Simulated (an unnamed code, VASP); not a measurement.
## Two plane-wave programs on CuO

```
CELL_PARAMETERS angstrom
4.16094 0.00000 0.00000
0.00000 4.16094 0.00000
0.00000 0.00000 3.88764
ATOMIC_POSITIONS crystal
Cu 0.50000 0.00000 0.50000
Cu 0.00000 0.50000 0.50000
Cu 0.00000 0.00000 0.00000
O 0.00000 0.00000 0.50000
O 0.50000 0.00000 0.00000
O 0.00000 0.50000 0.00000
```

Measurements of this composition are mostly on another form, of space group No. 15.

Alike in both runs: task single point; functional PBE; k mesh 7 × 7 × 7; occupations fermi-dirac, width 0.05 eV; no spin polarisation.

|  | VASP | unnamed code |
| --- | --- | --- |
| version | VASP 6.6.1 | unnamed code |
| potentials or method | VASP PAW PBE potentials, release 64 (Cu, O) | unnamed-code PAW |
| plane-wave cutoff (eV) | 520 | 420 |
| valence electrons in the cell | 51 | 75 |

VASP gave:

* gap on the k mesh at the Fermi level (eV): none
* pressure (GPa): 2.3
* largest component of the traceless stress (GPa): 0.10

Which values does the unnamed code return?

gap on the k mesh at the Fermi level (eV): none; pressure (GPa): 1.8; largest component of the traceless stress (GPa): 0.68.

A gap of «none» marks a metal or a gap that the smearing closes. The two sets of potentials don't hold the same shells in valence.

Caveats: an odd number of electrons without spin polarisation forces a metal; a magnetic or distorted state may lie lower; the run has no spin polarisation; semilocal functionals often make such compounds metallic where correlation or magnetic order opens a gap, which also shifts bond lengths; the pressure holds a Pulay correction of +0.7 GPa for the finite cutoff (unnamed code).

Time and hardware:

- unnamed code: 1.7 s of wall time on 2 threads of an Intel Xeon 6975P-C (Granite Rapids), started by `dft run input.yaml --threads 2 --pin off --max-ram 5120MiB --backend cpu --events-out ev --progress --plain --runs-dir out`.

Each time is that of a single run on a shared host, so it is rough. A time includes anything else that the run computed. The unnamed code was a development build.
